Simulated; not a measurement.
Crystal: TePt.

```
CELL_PARAMETERS angstrom
1.98157 1.14406 6.66103
-1.98157 1.14406 6.66103
0.00000 -2.28812 6.66103
ATOMIC_POSITIONS crystal
Pt 0.12967 0.12967 0.12967
Pt 0.87033 0.87033 0.87033
Te 0.40200 0.40200 0.40200
Te 0.59800 0.59800 0.59800
```

Base run:

```yaml
Program: an electronic-structure code
Functional: RPBE
Potentials_or_basis: built-in PAW
Cutoff: "420 eV (not typed: the program's choice for these potentials)"
k_mesh: 8 × 8 × 8
Occupations: fermi-dirac, width 0.05 eV
Spin: no spin polarisation
```

Its results: band gap on the k mesh none (metal or under the smearing width); pressure 7.4 GPa; largest force 0.467 eV/Å.

Question: The run is repeated on the same cell with these changes: functional from RPBE to BLYP. What comes out?

Answer: Band gap on the k mesh none (metal or under the smearing width); pressure 12.7 GPa; largest force 0.825 eV/Å.

Caveats: spin-orbit coupling is left out, which moves the levels of the heavy elements; the PAW data sets come from PBE, with cores solved anew for the run's functional, which leaves a small shift of forces and pressure.

Wall times with 4 atoms in the input: BLYP band structure, 11 s; RPBE band structure, 11 s. They ran on 2 threads of Intel Xeon Platinum 8259CL (Skylake/Cascade Lake). This isn't a like-for-like benchmark. The hosts were shared with other jobs. The program was a development build.
